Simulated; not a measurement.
Starting structure of a cell relaxation (symmetry kept):

```
CELL_PARAMETERS angstrom
1.60298 -6.95870 0.00000
1.60298 6.95870 0.00000
0.00000 0.00000 3.10445
ATOMIC_POSITIONS crystal
Al 0.69986 0.30014 0.75000
Al 0.30014 0.69986 0.25000
B 0.53452 0.46548 0.75000
B 0.46548 0.53452 0.25000
W 0.09042 0.90958 0.25000
W 0.90958 0.09042 0.75000
```

Computed with DFT PBE, scalar-relativistic, plane waves, PAW.

Cutoff 420 eV; k points 12×12×12 on the computed 6-atom cell (Γ-centred); Gaussian smearing, width 0.10 eV; no spin polarisation.

What does it relax to?

The volume increases by 0.18 Å³/atom to 11.72 Å³/atom, and the energy falls by 2.1 meV/atom. Final structure:
```
Al B W
1.0
     1.60989   -6.99641    0.00000
     1.60989    6.99641    0.00000
     0.00000    0.00000    3.12207
Al B W
2 2 2
Direct
  0.69990 0.30010 0.75000
  0.30010 0.69990 0.25000
  0.53406 0.46594 0.75000
  0.46594 0.53406 0.25000
  0.09017 0.90983 0.25000
  0.90983 0.09017 0.75000
```

Spin–orbit coupling is left out, which can shift energies with elements as heavy as these.

A run of the PBE cell relaxation behind this (6 atoms in its input) took 3 min of wall time on one thread of Arm Neoverse V1. Launch command: `dft run input.yaml --threads 1 --pin off --max-ram 2560MiB --backend cpu --events-out ev --progress --plain --runs-dir out`. The host was shared, and the program was a development build.
